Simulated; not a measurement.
The system is Nb.

```xyz
1
Lattice="-1.6640 1.6640 1.6640 1.6640 -1.6640 1.6640 1.6640 1.6640 -1.6640" Properties=species:S:1:pos:R:3 pbc="T T T"
Nb    0.0000    0.0000    0.0000
```

Base run:

* Program: an electronic-structure code
* Functional: r2SCAN
* Potentials or basis: all-electron LAPW, scalar-relativistic
* Cutoff: 217 eV (chosen from the basis error)
* Basis error allowed: 0.001 eV/atom
* k mesh: 11 × 11 × 11
* Occupations: fermi-dirac, width 0.05 eV
* Spin: no spin polarisation

Its results: pressure -3.2 GPa.

Problem. The run is repeated on the same cell with these changes: functional from r2SCAN to PBE. What comes out?

Solution. Pressure -2.0 GPa.

Timing: of two timed runs behind this, the shorter took 15 s of wall time and the longer 18 s, on one thread of Intel Xeon at 2.5 GHz (Skylake/Cascade Lake). The hosts were shared, and the program was a development build.
